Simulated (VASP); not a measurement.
A run of VASP 6.6.1:

The input INCAR:

```
ALGO     = Fast           # electronic algorithm
EDIFF    = 1E-6           # SCF threshold, eV
ENCUT    = 520            # plane-wave cutoff, eV
GGA      = PE             # functional
ISIF     = 2              # what is computed and relaxed
ISMEAR   = 0              # smearing method
LASPH    = True           # aspherical terms in the spheres
LCHARG   = False          # write CHGCAR
LREAL    = False          # projectors in reciprocal space
LWAVE    = False          # write WAVECAR
NBANDS   = 14             # bands
NELM     = 100            # most SCF steps
PREC     = Accurate       # precision mode
SIGMA    = 0.15           # smearing width, eV
```

File KPOINTS:

```
k-points
0
Gamma
  14 14 14
```

POSCAR

```
ScAl
1.0
    3.3703489700      0.0000000000      0.0000000000
    0.0000000000      3.3703489700      0.0000000000
    0.0000000000      0.0000000000      3.3703489700
Sc Al
1 1
Direct
    0.5000000000      0.5000000000      0.5000000000
    0.0667586656      0.0000000000      0.0000000000
```

Potentials or basis: VASP PAW PBE potentials, release 64 (Sc_sv, Al).

Run with:

```sh
$ cat potpaw_PBE.64/Sc_sv/POTCAR potpaw_PBE.64/Al/POTCAR > POTCAR
$ mpirun -np 1 vasp_std > vasp.out
```

Hardware: 1 thread of AMD EPYC 7R43 64-Core Processor (Zen 3), with other jobs on the host.

**Question.** Estimate the wall time of this run.

**Answer.** It took 4.4 min on 1 thread of AMD EPYC 7R43 64-Core Processor (Zen 3), on a shared host, peak memory 0.24 GiB. Counts: scf iterations 16, k points 288.
